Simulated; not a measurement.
LiHfSe2: what symmetry allows forces and stress to be

```
Li Hf Se
1.0
     3.84651    0.00000    0.00000
    -1.92325    3.33117    0.00000
     0.00000    0.00000    6.25586
Li Hf Se
1 1 2
Direct
  0.00000 0.00000 0.50000
  0.00000 0.00000 0.00000
  0.33333 0.66667 0.23545
  0.66667 0.33333 0.76455
```

Computed with an electronic-structure code, DFT PBEsol, scalar-relativistic, plane waves, PAW.

Cutoff 420 eV; k points 15×15×6 on the computed 4-atom cell (Γ-centred); Gaussian smearing, width 0.10 eV; no spin polarisation.

This distorted cell has space group P-3m1, with 12 operations.

**Question.** Without a calculation: in which directions can each atom feel a force?

**Answer.** A force must be left unchanged by every operation that keeps its atom in place, so it lies in the space that those operations leave fixed. Atoms that the group maps onto each other feel forces of one size.
```csv
atom,site symmetry,operations at the site,equivalent to atom,allowed force (Cartesian)
Li1,-3m.,12,1,none
Hf2,-3m.,12,2,none
Se3,3m.,6,3,"along (0.00, 0.00, 1.00)"
Se4,3m.,6,3,"along (0.00, 0.00, 1.00)"
```

That leaves 1 independent force component of 12. A relaxation in this cell that keeps the symmetry moves the atoms in these directions alone.

**Question.** And the stress tensor?

**Answer.** It must be invariant under the point group, which leaves 2 independent components: yz, xz, xy vanish; xx = yy.

**Question.** Do the computed values obey this?

**Answer.** Yes. Forces (eV/Å):
```
Li1  0.000  0.000  0.000
Hf2  0.000  0.000  0.000
Se3  0.000  0.000  1.051
Se4  0.000  0.000 -1.051
```

Stress (GPa, compression positive, xx yy zz yz xz xy): -3.00 -3.00 6.44 0.00 0.00 0.00. The program imposes the same operations on density, forces and stress, so this confirms the analysis and is no independent test of the calculation.

Spin–orbit coupling is left out, which can shift energies with elements as heavy as these. Spin polarisation was left out, and a magnetic state may lie lower.

Time and hardware: the PBEsol single point behind this (4 atoms in its input) took 37 s of wall time on one thread (processor not recorded). Launch command: `dft run input.yaml --threads 1 --pin off --max-ram 1331MiB --backend cpu --events-out ev --progress --plain --runs-dir out`. The program was a development build.
